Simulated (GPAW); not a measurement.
# MnN in GPAW: the effect of Hubbard term

MnN:

```xyz
2
Lattice="0.0000 2.1155 2.1155 2.1155 0.0000 2.1155 2.1155 2.1155 0.0000" Properties=species:S:1:pos:R:3 pbc="T T T"
Mn    0.0000    0.0000    0.0000
N     3.1732    3.1732    3.1732
```

Measurements of this composition are mostly on another form, of space group No. 139.

Alike in all runs:

```yaml
Program: GPAW 26.7.0
Task: single point
Functional: PBE
Potentials_or_basis: GPAW PAW data sets (gpaw-data 1.2.1)
Cutoff: 800 eV
Basis: pw
k_mesh: 8 × 8 × 8
Occupations: fermi-dirac, width 0.05 eV
Spin: collinear spin, ferromagnetic start
Starting_moments: "[4.0, 0.0] μB"
Maxiter: 150
```

```csv
Hubbard term,pressure (GPa),moment (μB)
Mn d U = 2 eV,?,?
Mn d U = 3 eV,51.3,3.03
Mn d U = 4 eV,63.7,3.38
Mn d U = 5 eV,76.0,3.67
Mn d U = 6 eV,90.0,3.98
Mn d U = 8 eV,98.1,4.00
```

Problem. What does the run with Hubbard term Mn d U = 2 eV give?

Solution. Pressure 40.3 GPa; moment 2.69 μB.

Worked out: A parabola through the other rows of the pressure, of slope 19.1 GPa per eV there, extrapolates to 32.4 GPa, against the run's 40.3. A parabola through the other rows of the moment, of slope 0.558 μB per eV there, extrapolates to 2.50 μB, against the run's 2.69.

Caveats: the pressure on the cell as given is tens of GPa; a cell with one magnetic atom can't hold antiferromagnetic order, which such compounds often take.

Cost: 6 timed runs behind this (PBE+U single point; inputs of 2 atoms) needed 18 to 22 s of wall time each (median 20 s), on one thread of Arm Neoverse V2. The hosts were shared, so the times are rough.
